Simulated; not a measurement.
One structure type, several compounds

These are results of DFT, PBE, all-electron LAPW, scalar-relativistic, not measurements.

All compounds have space group Pm-3m with 2 atoms in the primitive cell. V0, B0 and B0′ come from third-order Birch–Murnaghan fits to pressures at five volumes, with shape and internal coordinates held; prototypes and MP cells needn't be known phases. No run is spin-polarised.

Where a row has no spin, whether a magnetic state lies lower isn't shown here.

Spin–orbit coupling is left out, though it moves levels of the heavy atoms by tenths of an eV or more.

ScAg: Sc 1b (0.500 0.500 0.500), Ag 1a (0.000 0.000 0.000); COD 1509537, reported; 10×10×10 mesh, smearing 0.05 eV; no spin
CdAu: Cd 1a (0.000 0.000 0.000), Au 1b (0.500 0.500 0.500); MP-relaxed cell mp-2757; 10×10×10 mesh, smearing 0.03 eV; no spin
NbRu: Nb 1a (0.000 0.000 0.000), Ru 1b (0.500 0.500 0.500); COD 1523398, reported; 11×11×11 mesh, smearing 0.03 eV; no spin
YHg: Y 1b (0.500 0.500 0.500), Hg 1a (0.000 0.000 0.000); COD 1523310, reported; 11×11×11 mesh, smearing 0.08 eV; no spin
LiHg: Li 1a (0.000 0.000 0.000), Hg 1b (0.500 0.500 0.500); COD 9008816, reported; 12×12×12 mesh, smearing 0.05 eV; no spin
ZrRh: Zr 1b (0.500 0.500 0.500), Rh 1a (0.000 0.000 0.000); COD 1523579, reported; 11×11×11 mesh, smearing 0.05 eV; no spin

**Question.** Order the compounds by bulk modulus, lowest first.
A. ScAg
B. NbRu
C. YHg
D. ZrRh
E. CdAu
F. LiHg

**Answer.** F (32 GPa), C (65 GPa), A (81 GPa), E (93 GPa), D (164 GPa), B (234 GPa).

Cost: 30 timed runs behind this (inputs of 2 atoms) took 9.8 to 38 s of wall time each (median 20 s), on one thread of AMD EPYC 9R14 (Zen 4) or Intel Xeon Platinum 8488C (Sapphire Rapids), where recorded. Launch command of the longest: `dft run input.yaml --threads 1 --pin off --max-ram 2048MiB --backend cpu --events-out ev --progress --plain --runs-dir out`. Some hosts were shared, and the program was a development build.
